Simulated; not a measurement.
Crystal: Ta2CN.

```
Ta N C
1.0
     3.14677    0.00000    0.00000
     0.00000    3.14677    0.00000
     0.00000    0.00000    4.45770
Ta N C
2 1 1
Direct
  0.50000 0.50000 0.50000
  0.00000 0.00000 0.00000
  0.50000 0.50000 0.00000
  0.00000 0.00000 0.50000
```

The cell comes from a database or a generator and needn't be the stable form of this composition.

Base run:

- Program: an electronic-structure code
- Functional: LDA
- Potentials or basis: all-electron LAPW, scalar-relativistic
- Cutoff: 322 eV
- Density cutoff: 1290 eV
- Basis error allowed: 0.002 eV/atom
- k mesh: 8 × 8 × 6
- Occupations: fermi-dirac, width 0.05 eV
- Spin: no spin polarisation

Its results: pressure -16.3 GPa.

The run is repeated on the same cell with these changes: functional from LDA to r2SCAN. What comes out?

Pressure -5.5 GPa.

Not every run made on this cell is shown here.

Wall time of the runs with 4 atoms in the input: LDA band structure, 37 s; r2SCAN band structure, 45 s. They ran on 2 threads of AMD EPYC 7R43 (Zen 3). This isn't a like-for-like benchmark. The hosts were shared with other jobs. The program was a development build.
